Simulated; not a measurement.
All numbers below come from DFT PBE, scalar-relativistic, plane waves, PAW. Settings: cutoff 420 eV, Γ-centred meshes spaced at most about 0.3 Å⁻¹ (2π included), Gaussian smearing. No spin polarisation.

These are static total energies at zero pressure.

Two forms of Lu2Te3 were relaxed alike.

A.

```xyz
20
Lattice="0.0000 6.0726 12.8552 4.3057 0.0000 12.8552 4.3057 6.0726 0.0000" Properties=species:S:1:pos:R:3 pbc="T T T"
Lu    2.1529    3.0363    8.5469
Lu    2.1529    3.0363    4.3083
Lu    4.3057    6.0726   23.5910
Lu    4.3057    6.0726    2.1193
Lu    6.4586    9.1089   25.7007
Lu    6.4586    9.1089   12.8649
Lu    4.3057    6.0726    6.4373
Lu    4.3057    6.0726   19.2731
Te    4.3204    9.1089   19.2828
Te    8.5967    9.1089   19.2828
Te    6.4439    6.0726   12.8552
Te    2.1676    6.0726   12.8552
Te    4.3207    9.1154   10.7265
Te    4.2907    9.1154   14.9839
Te    4.3207    3.0299   14.9839
Te    4.2907    3.0299   10.7265
Te    2.1379    6.0662    8.5563
Te    6.4736    6.0662   17.1541
Te    2.1379    6.0791   17.1541
Te    6.4736    6.0791    8.5563
```

B.

```xyz
5
Lattice="-2.8395 2.8395 7.6009 2.8395 -2.8395 7.6009 2.8395 2.8395 -7.6009" Properties=species:S:1:pos:R:3 pbc="T T T"
Lu    0.0000    0.0000    2.7613
Lu    0.0000    0.0000   12.4404
Te    0.0000    2.8395    3.8004
Te    2.8395    0.0000    3.8004
Te    0.0000    0.0000    0.0000
```

Question: Which form is favoured at zero pressure, and by what margin per atom?

Answer: A is lower, by 268 meV/atom. A has space group Fddd (No. 70), 33.6 Å³/atom and a gap of 0.60 eV on its mesh; B has space group I4/mmm (No. 139), 49.0 Å³/atom and a gap of 1.38 eV. Counting Te atoms around Lu (those within 1.25 times the shortest such distance or 1.15 times the sum of covalent radii; a plus sign parts nearer from farther groups), A has Lu 6 and B has Lu 1+4. The denser one is the lower, and pressure would at first widen the difference. Origin: A, reached from a Materials Project cell; B, invented.

Spin–orbit coupling, which can matter for Te, is left out. Kohn–Sham gaps at this level usually fall short of measured ones. The missing spin–orbit coupling can work the other way here. Cells relaxed within their symmetry can be saddle points.
